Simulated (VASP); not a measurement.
The system is MnRh.

```
CELL_PARAMETERS angstrom
3.04400 0.00000 0.00000
0.00000 3.04400 0.00000
0.00000 0.00000 3.04400
ATOMIC_POSITIONS crystal
Rh 0.50000 0.50000 0.50000
Mn 0.00000 0.00000 0.00000
```

| Item | Value |
| --- | --- |
| Program | VASP 6.6.1 |
| Task | single point |
| Functional | PBE |
| Potentials or basis | VASP PAW PBE potentials, release 64 (Rh_pv, Mn_pv) |
| Cutoff | 520 eV |
| k mesh | 9 × 9 × 9 |
| Occupations | fermi-dirac, width 0.05 eV |
| Spin | collinear spin, ferromagnetic start |
| Starting moments | [0.6, 4.0] μB |

On this cell: pressure -1.9 GPa; largest force zero by symmetry; net moment 4.09 μB per cell; site moments Rh +0.50; Mn +3.50 μB; band gap on the k mesh none (metal or under the smearing width).

The same run follows on a disturbed copy (atoms moved at random, drawn with an rms of 0.05 Å):

```
Rh Mn
1.0
     3.04400    0.00000    0.00000
     0.00000    3.04400    0.00000
     0.00000    0.00000    3.04400
Rh Mn
1 1
Cartesian
  1.5745 1.4887 1.5561
  -0.0133 -0.0475 0.0317
```

Task: What changes?

Result: The energy (extrapolated to zero smearing) moves by +6.8 meV/atom; pressure -1.6 GPa; largest force 0.404 eV/Å; net moment 4.09 μB per cell; site moments Rh +0.50; Mn +3.49 μB; band gap on the k mesh none (metal or under the smearing width).

Forces in eV/Å, atoms in the order of the input:
```
Rh  -0.395 -0.087 -0.015
Mn   0.395  0.087  0.015
```

Stress tensor (GPa, compression positive):
```
-1.76  0.08  0.01
 0.08 -1.49  0.00
 0.01  0.00 -1.47
```

Time and hardware: of two timed runs behind this (PBE single point; inputs of 2 atoms), the shorter took 21 s of wall time and the longer 3.8 min, on one MPI rank of AMD EPYC 9R45 (Zen 5). Launch command: `mpirun -np 1 vasp_std > vasp.out`. The hosts were shared with other jobs, which can slow a run.
